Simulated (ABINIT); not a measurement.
# HfN (Fm-3m) in ABINIT: a series of runs

Aim: see how the results for HfN move with the level of theory and the settings. Levels: PBE, WC, BLYP+D3(BJ). Tasks: band structure, equation of state.

Program: ABINIT 10.8.3 (patched build). These are calculated values, not measurements. Logs are shortened: lines on timing, memory, paths and dates and some standing lists are left out, and cuts for length are marked. The log counts tension as positive stress, the text compression.

## 1. The crystal as given

The structure is cubic, space group Fm-3m (No. 225). The conventional cell has a = 4.512 Å, b = 4.512 Å, c = 4.512 Å, α = 90.00°, β = 90.00°, γ = 90.00°. Hf (site symmetry m-3m) is surrounded by 6 N at 2.26 Å. Around N (site symmetry m-3m) lie 6 Hf at 2.26 Å.

## 2. Band structure, PBE

run.abi

```
# Datasets: ground state, then fixed potential
ndtset 2

# Pseudopotentials
pp_dirpath "./"
pseudos "Hf.upf, N.upf"

# Structure
acell 3*1.0
rprim
     0.0000000000     4.2632221372     4.2632221372
     4.2632221372     0.0000000000     4.2632221372
     4.2632221372     4.2632221372     0.0000000000
ntypat 2
znucl 72 7
natom 2
typat 1 2
xred
     0.0000000000     0.0000000000     0.0000000000
     0.5000000000     0.5000000000     0.5000000000

# Plane-wave basis
ecut 42.0

# Exchange and correlation
ixc 11

# Bands and occupations
occopt 3
tsmear 0.00183747

# SCF cycle
nstep 100

# Output
iomode 3
prtwf 0
prteig 0
prtebands 0
prtden1 1

# Dataset 1
kptopt1 1
ngkpt1 10 10 10
nshiftk1 1
shiftk1 0.0 0.0 0.0
nband1 13
tolvrs1 1.0e-10

# Dataset 2: bands along G-X-W-K-G-L-U-W-L-K
iscf2 -2
getden2 1
nband2 17
nbdbuf2 2
tolwfr2 1.0e-12
kptopt2 -9
ndivsm2 8
prteig2 1
kptbounds2
     0.0000000000     0.0000000000     0.0000000000
     0.5000000000     0.0000000000     0.5000000000
     0.5000000000     0.2500000000     0.7500000000
     0.3750000000     0.3750000000     0.7500000000
     0.0000000000     0.0000000000     0.0000000000
     0.5000000000     0.5000000000     0.5000000000
     0.6250000000     0.2500000000     0.6250000000
     0.5000000000     0.2500000000     0.7500000000
     0.5000000000     0.5000000000     0.5000000000
     0.3750000000     0.3750000000     0.7500000000
```

Potentials or basis: PseudoDojo NC SR PBE v0.4.1 standard.

The run is started by

```bash
$ abinit run.abi > log 2>&1
```

run.abo:

```text
.Version 10.8.3 of ABINIT
 DATASET    1 : space group Fm -3 m (#225); Bravais cF (face-center cubic)
================================================================================
 Values of the parameters that define the memory need for DATASET  1.
     intxc =       0    ionmov =       0      iscf =       7    lmnmax =       8
     lnmax =       8     mgfft =      36  mpssoang =       4    mqgrid =    3001
     natom =       2  nloc_mem =       1    nspden =       1   nspinor =       1
    nsppol =       1      nsym =      48    n1xccc =    2501    ntypat =       2
    occopt =       3   xclevel =       2
       mpw =        2038          nfft =       46656          nkpt =          47
================================================================================
================================================================================

 DATASET    2 : space group Fm -3 m (#225); Bravais cF (face-center cubic)
================================================================================
 Values of the parameters that define the memory need for DATASET  2.
     intxc =       0    ionmov =       0      iscf =      -2    lmnmax =       8
     lnmax =       8     mgfft =      36  mpssoang =       4    mqgrid =    3001
     natom =       2  nloc_mem =       1    nspden =       1   nspinor =       1
    nsppol =       1      nsym =      48    n1xccc =    2501    ntypat =       2
    occopt =       3   xclevel =       2
       mpw =        2040          nfft =       46656          nkpt =         139
================================================================================
================================================================================

--------------------------------------------------------------------------------
------------- Echo of variables that govern the present computation ------------
--------------------------------------------------------------------------------
 -outvars: echo values of preprocessed input variables --------
            acell      1.0000000000E+00  1.0000000000E+00  1.0000000000E+00 Bohr
              amu      1.78490000E+02  1.40067400E+01
             ecut      4.20000000E+01 Hartree
           getden1          0
           getden2          1
             iscf1          7
             iscf2         -2
                       outvar_i_n : Printing only first  50 k-points.
              ixc          11
           jdtset        1    2
                       outvar_i_n : Printing only first  50 k-points.
           kptopt1          1
           kptopt2         -9
         kptrlatt       10    0    0      0   10    0      0    0   10
          kptrlen1     6.02910657E+01
          kptrlen2     3.00000000E+01
            natom           2
            nband1         13
            nband2         17
           nbdbuf1          0
           nbdbuf2          2
           ndtset           2
           ndivsm1          0
           ndivsm2          8
            ngfft          36      36      36
             nkpt1         47
             nkpt2        139
            nstep         100
             nsym          48
           ntypat           2
           occopt           3
        prtebands           0
           prteig1          0
           prteig2          1
            prtwf           0
            rprim      0.0000000000E+00  4.2632221372E+00  4.2632221372E+00
                       4.2632221372E+00  0.0000000000E+00  4.2632221372E+00
                       4.2632221372E+00  4.2632221372E+00  0.0000000000E+00
           shiftk1     0.00000000E+00  0.00000000E+00  0.00000000E+00
           shiftk2     5.00000000E-01  5.00000000E-01  5.00000000E-01
          spgroup         225
           tolvrs1     1.00000000E-10
           tolvrs2     0.00000000E+00
           tolwfr1     0.00000000E+00
           tolwfr2     1.00000000E-12
           tsmear      1.83747000E-03 Hartree
            typat      1  2
                       outvars : Printing only first  50 k-points.
           xangst      0.0000000000E+00  0.0000000000E+00  0.0000000000E+00
                       2.2559999985E+00  2.2559999985E+00  2.2559999985E+00
            xcart      0.0000000000E+00  0.0000000000E+00  0.0000000000E+00
                       4.2632221372E+00  4.2632221372E+00  4.2632221372E+00
             xred      0.0000000000E+00  0.0000000000E+00  0.0000000000E+00
                       5.0000000000E-01  5.0000000000E-01  5.0000000000E-01
            znucl       72.00000    7.00000

================================================================================

 chkinp: Checking input parameters for consistency, jdtset=   1.

 chkinp: Checking input parameters for consistency, jdtset=   2.

================================================================================
== DATASET  1 ==================================================================
[... 170 lines left out ...]

 Exchange-correlation functional for the present dataset will be:
  GGA: Perdew-Burke-Ernzerhof functional - ixc=11
  J.P.Perdew, K.Burke, M.Ernzerhof, PRL 77, 3865 (1996)

 Real(R)+Recip(G) space primitive vectors, cartesian coordinates (Bohr,Bohr^-1):
 R(1)=  0.0000000  4.2632221  4.2632221  G(1)= -0.1172822  0.1172822  0.1172822
 R(2)=  4.2632221  0.0000000  4.2632221  G(2)=  0.1172822 -0.1172822  0.1172822
 R(3)=  4.2632221  4.2632221  0.0000000  G(3)=  0.1172822  0.1172822 -0.1172822
 Unit cell volume ucvol=  1.5496866E+02 bohr^3
 Angles (23,13,12)=  6.00000000E+01  6.00000000E+01  6.00000000E+01 degrees

 getcut: wavevector=  0.0000  0.0000  0.0000  ngfft=  36  36  36
         ecut(hartree)=     42.000   => boxcut(ratio)=   2.04673
--------------------------------------------------------------------------------

================================================================================
 Non-SCF case, kpt    1 (  0.00000  0.00000  0.00000), residuals and eigenvalues=
  3.76E-13  3.60E-13  1.66E-13  8.50E-14  1.50E-13  2.85E-13  2.81E-13  3.76E-13
  1.46E-13  1.05E-13  1.07E-13  1.20E-13  2.30E-13  7.27E-13  1.37E-13  6.73E-05
  7.92E-03
 -1.7879E+00 -6.2588E-01 -6.2588E-01 -6.2588E-01 -1.2710E-01  4.0590E-01
  4.0590E-01  4.0590E-01  5.0480E-01  5.0480E-01  5.0480E-01  5.8361E-01
  5.9062E-01  5.9062E-01  8.6822E-01  1.4237E+00  1.4299E+00
 Non-SCF case, kpt    2 (  0.02174  0.00000  0.02174), residuals and eigenvalues=
  4.23E-13  8.92E-13  4.37E-13  1.84E-13  6.93E-13  2.74E-13  3.09E-13  1.71E-13
  7.95E-13  3.00E-13  8.29E-13  4.95E-13  3.19E-13  7.34E-13  2.97E-13  3.57E-05
  9.78E-04
 -1.7878E+00 -6.2605E-01 -6.2593E-01 -6.2593E-01 -1.2655E-01  4.0202E-01
  4.0505E-01  4.0505E-01  5.0381E-01  5.0655E-01  5.0655E-01  5.8492E-01
  5.9092E-01  5.9447E-01  8.7005E-01  1.4102E+00  1.4188E+00
[... 945 lines left out ...]
 Non-SCF case, kpt  138 (  0.38393  0.38393  0.73214), residuals and eigenvalues=
  5.43E-13  1.49E-13  4.28E-13  1.35E-13  7.36E-13  1.58E-13  4.36E-13  1.19E-13
  1.03E-13  1.68E-13  3.08E-13  8.28E-13  6.91E-13  5.11E-13  8.54E-14  2.98E-12
  5.91E-09
 -1.7849E+00 -6.5020E-01 -6.4610E-01 -6.3409E-01 -6.3486E-02  2.7579E-01
  3.1253E-01  3.2936E-01  4.9680E-01  6.5430E-01  6.7737E-01  7.3861E-01
  7.7338E-01  8.5564E-01  9.2859E-01  1.0093E+00  1.1093E+00
 Non-SCF case, kpt  139 (  0.37500  0.37500  0.75000), residuals and eigenvalues=
  6.15E-13  2.15E-13  6.55E-14  2.36E-13  4.25E-13  1.59E-13  6.84E-13  1.93E-13
  1.58E-13  9.18E-13  9.04E-13  9.20E-13  5.38E-13  9.77E-13  6.12E-13  2.98E-11
  1.80E-09
 -1.7849E+00 -6.5049E-01 -6.4570E-01 -6.3449E-01 -6.6101E-02  2.8312E-01
  3.1300E-01  3.3380E-01  4.8621E-01  6.6022E-01  6.8246E-01  7.4021E-01
  7.6339E-01  8.4827E-01  9.2375E-01  1.0193E+00  1.1125E+00

--- !ResultsGS
iteration_state: {dtset: 2, }
comment   : Summary of ground state results
lattice_vectors:
- [  0.0000000,   4.2632221,   4.2632221, ]
- [  4.2632221,   0.0000000,   4.2632221, ]
- [  4.2632221,   4.2632221,   0.0000000, ]
lattice_lengths: [   6.02911,    6.02911,    6.02911, ]
lattice_angles: [ 60.000,  60.000,  60.000, ] # degrees, (23, 13, 12)
lattice_volume:   1.5496866E+02
convergence: {deltae:  0.000E+00, res2:  0.000E+00, residm:  9.981E-13, diffor:  0.000E+00, }
etotal    :  -6.69117088E+01
entropy   :   0.00000000E+00
fermie    :   5.19085335E-01
cartesian_stress_tensor: null
pressure_GPa: null
xred      :
- [  0.0000E+00,   0.0000E+00,   0.0000E+00, Hf]
- [  5.0000E-01,   5.0000E-01,   5.0000E-01,  N]
cartesian_forces: null
force_length_stats: {min: null, max: null, mean: null, }
...

 Integrated electronic density in atomic spheres:
 ------------------------------------------------
 Atom  Sphere_radius  Integrated_density
    1        2.00000          8.45391656
    2        2.00000          5.24369631
================================================================================

 ----iterations are completed or convergence reached----

 Mean square residual over all n,k,spin=   41.302E-14; max=  99.808E-14
 reduced coordinates (array xred) for    2 atoms
       0.000000000000      0.000000000000      0.000000000000
       0.500000000000      0.500000000000      0.500000000000

 cartesian coordinates (angstrom) at end:
    1      0.00000000000000     0.00000000000000     0.00000000000000
    2      2.25599999849293     2.25599999849293     2.25599999849293
 length scales=  1.000000000000  1.000000000000  1.000000000000 bohr
              =  0.529177210544  0.529177210544  0.529177210544 angstroms
 Eigenvalues (hartree) for nkpt= 139  k points:
 kpt#   1, nband= 17, wtk=  1.00000, kpt=  0.0000  0.0000  0.0000 (reduced coord)
  -1.78786   -0.62588   -0.62588   -0.62588   -0.12710    0.40590    0.40590    0.40590
   0.50480    0.50480    0.50480    0.58361    0.59062    0.59062    0.86822    1.42370
   1.42987
 kpt#   2, nband= 17, wtk=  1.00000, kpt=  0.0217  0.0000  0.0217 (reduced coord)
  -1.78785   -0.62605   -0.62593   -0.62593   -0.12655    0.40202    0.40505    0.40505
   0.50381    0.50655    0.50655    0.58492    0.59092    0.59447    0.87005    1.41023
   1.41882
 kpt#   3, nband= 17, wtk=  1.00000, kpt=  0.0435  0.0000  0.0435 (reduced coord)
  -1.78781   -0.62658   -0.62609   -0.62609   -0.12494    0.39154    0.40269    0.40269
   0.50094    0.51160    0.51160    0.58683    0.59182    0.60688    0.87547    1.38535
   1.38560
 kpt#   4, nband= 17, wtk=  1.00000, kpt=  0.0652  0.0000  0.0652 (reduced coord)
  -1.78774   -0.62744   -0.62636   -0.62636   -0.12233    0.37684    0.39928    0.39928
   0.49636    0.51944    0.51944    0.58904    0.59330    0.62571    0.88428    1.35813
   1.35845
 kpt#   5, nband= 17, wtk=  1.00000, kpt=  0.0870  0.0000  0.0870 (reduced coord)
[... 525 lines left out ...]
   0.51983    0.64323    0.66821    0.74112    0.79168    0.86849    0.91763    1.00821
   1.08819
 kpt# 137, nband= 17, wtk=  1.00000, kpt=  0.3929  0.3929  0.7143 (reduced coord)
  -1.78495   -0.65087   -0.64534   -0.63364   -0.06051    0.26760    0.31159    0.32484
   0.50804    0.64855    0.67256    0.73893    0.78282    0.86264    0.92637    1.00567
   1.10058
 kpt# 138, nband= 17, wtk=  1.00000, kpt=  0.3839  0.3839  0.7321 (reduced coord)
  -1.78491   -0.65020   -0.64610   -0.63409   -0.06349    0.27579    0.31253    0.32936
   0.49680    0.65430    0.67737    0.73861    0.77338    0.85564    0.92859    1.00927
   1.10930
 kpt# 139, nband= 17, wtk=  1.00000, kpt=  0.3750  0.3750  0.7500 (reduced coord)
  -1.78489   -0.65049   -0.64570   -0.63449   -0.06610    0.28312    0.31300    0.33380
   0.48621    0.66022    0.68246    0.74021    0.76339    0.84827    0.92375    1.01934
   1.11246

== END DATASET(S) ==============================================================
================================================================================

 -outvars: echo values of variables after computation  --------
            acell      1.0000000000E+00  1.0000000000E+00  1.0000000000E+00 Bohr
           etotal1    -6.6911708794E+01
            fcart1    -0.0000000000E+00 -0.0000000000E+00 -0.0000000000E+00
                      -0.0000000000E+00 -0.0000000000E+00 -0.0000000000E+00
            rprim      0.0000000000E+00  4.2632221372E+00  4.2632221372E+00
                       4.2632221372E+00  0.0000000000E+00  4.2632221372E+00
                       4.2632221372E+00  4.2632221372E+00  0.0000000000E+00
           strten1    -2.0279148163E-04 -2.0279148163E-04 -2.0279148163E-04
                       0.0000000000E+00  0.0000000000E+00  0.0000000000E+00
           xangst      0.0000000000E+00  0.0000000000E+00  0.0000000000E+00
                       2.2559999985E+00  2.2559999985E+00  2.2559999985E+00
             xred      0.0000000000E+00  0.0000000000E+00  0.0000000000E+00
                       5.0000000000E-01  5.0000000000E-01  5.0000000000E-01
 Calculation completed.
```

Wall time 85 s (1 thread of AMD EPYC 7B13 (Zen 3), shared host); peak memory 0.14 GiB.

What came out:

* Free energy: -1820.7604 eV
* Pressure: 6.0 GPa
* Band gap on the k mesh: none (metal or under the smearing width)
* Valence electrons inside the program's atomic spheres: Hf 8.45; N 5.24

Levels at the corners of the path, in eV from the Fermi level:
```csv
point,band 5,band 6,band 7,band 8,band 9,band 10,band 11,band 12
Γ,-17.58,-3.08,-3.08,-3.08,-0.39,-0.39,-0.39,1.76
X,-16.51,-5.49,-3.87,-3.76,-3.76,4.09,5.52,5.52
W,-15.87,-6.25,-5.55,-5.55,1.09,1.09,5.54,5.54
K,-15.92,-6.42,-5.61,-5.04,-0.89,3.84,4.45,6.02
Γ,-17.58,-3.08,-3.08,-3.08,-0.39,-0.39,-0.39,1.76
L,-14.83,-8.98,-6.28,-6.28,3.22,3.68,3.68,4.41
U,-15.92,-6.42,-5.61,-5.04,-0.89,3.84,4.45,6.02
W,-15.87,-6.25,-5.55,-5.55,1.09,1.09,5.54,5.54
L,-14.83,-8.98,-6.28,-6.28,3.22,3.68,3.68,4.41
K,-15.92,-6.42,-5.61,-5.04,-0.89,3.84,4.45,6.02
```

Caveat: spin-orbit coupling is left out, which moves the levels of the heavy elements.

(Part 1 of 2 ends here.)
